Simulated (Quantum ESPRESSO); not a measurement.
TePd under changes of volume

One of the cells (21.171 Å³/atom); the others are scaled copies at fixed shape and fractional positions:

```
Te Pd
1.0
     4.15210    0.00000    0.00000
    -2.07605    3.59582    0.00000
     0.00000    0.00000    5.67190
Te Pd
2 2
Direct
  0.66667 0.33333 0.75000
  0.33333 0.66667 0.25000
  0.00000 0.00000 0.50000
  0.00000 0.00000 0.00000
```

* Program: Quantum ESPRESSO 7.5
* Functional: PBEsol
* Potentials or basis: GBRV 1.5 PBEsol
* Cutoff: 612 eV
* Density cutoff: 4898 eV
* k mesh: 7 × 7 × 5
* Occupations: fermi-dirac, width 0.05 eV
* Spin: no spin polarisation

| volume (Å³/atom) | energy over the lowest point (meV/atom) | pressure (GPa) |
| --- | --- | --- |
| 19.900 | 36.60 | 9.1 |
| 20.324 | 16.61 | 5.8 |
| 20.747 | 4.71 | 3.0 |
| 21.171 | 0.00 | 0.4 |
| 21.594 | 1.63 | -1.8 |
| 22.018 | 8.87 | -3.8 |
| 22.441 | ? | ? |

Problem. What does the run at 22.441 Å³/atom give?

Solution. Energy over the lowest point 21.05 meV/atom; pressure -5.6 GPa.

Worked out: A Birch-Murnaghan fit of order 3 (a polynomial in V^(-2/3)) to the other rows has its minimum at 21.27 Å³/atom with B0 = V·E''(V) = 117 GPa and B' = 5.1 at fixed shape and positions, which overstates the stiffness. It gives 21.07 meV/atom at 22.441 Å³/atom, against the run's 21.05, and -dE/dV = -5.5 GPa, against -5.6.

Energies are extrapolated to zero smearing.

Timing: 7 timed runs behind this (PBEsol single point; inputs of 4 atoms) needed 16 to 19 s of wall time each (median 17 s), on 2 MPI ranks of Intel Xeon 6975P-C (Granite Rapids). Launch command: `OMP_NUM_THREADS=1 mpirun -n 2 pw.x -nk 2 -in pw.in > pw.out`. The hosts were shared with other jobs.
